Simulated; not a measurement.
## Two states of FeCO$_{3}$

```
Fe C O
1.0
     2.28760    1.32075    4.48170
    -2.28760    1.32075    4.48170
     0.00000   -2.64149    4.48170
Fe C O
2 2 6
Direct
  0.00000 0.00000 0.00000
  0.50000 0.50000 0.50000
  0.25000 0.25000 0.25000
  0.75000 0.75000 0.75000
  0.52880 0.97120 0.25000
  0.25000 0.52880 0.97120
  0.97120 0.25000 0.52880
  0.47120 0.02880 0.75000
  0.75000 0.47120 0.02880
  0.02880 0.75000 0.47120
```

Single point with PBE, with U_eff = 5.12 eV on Fe d (all-electron-ortho-atomic projectors). Cutoff 420 eV, PAW datasets, 5×5×5 (shifted by 0.5, 0.5, 0.5 steps) k mesh, fermi-dirac filling (width 0.0103 eV).

State A: Fe1 up, Fe2 up (collinear spin). State B: Fe1 up, Fe2 down (collinear spin).

Problem. Compare the two self-consistent states.

Solution. State B is lower by 3.8 meV an atom at zero smearing.

```json
{"state": "A", "free energy (meV/atom)": "3.8", "largest moment in a small sphere (μB)": "3.37", "net moment (μB/cell)": "8.00", "gap on mesh (eV)": "2.95", "pressure (GPa)": "39.3", "largest force (eV/Å)": "0.55"}
{"state": "B", "free energy (meV/atom)": "0.0", "largest moment in a small sphere (μB)": "3.35", "net moment (μB/cell)": "0.00", "gap on mesh (eV)": "3.15", "pressure (GPa)": "39.0", "largest force (eV/Å)": "0.52"}
```

Origin: a database entry at a rescaled volume. Caveats: atoms or cell far from equilibrium; gaps of Fe, Co and Ni magnets come out low on these datasets; the state breaks the symmetry of the cell; an odd or shifted mesh can miss the band edges, so this level's true gap may be smaller.

Timing: of two timed runs behind this (inputs of 10 atoms), the shorter needed 2.2 min of wall time and the longer 2.4 min, on 2 threads (processor not recorded). The program was a development build.
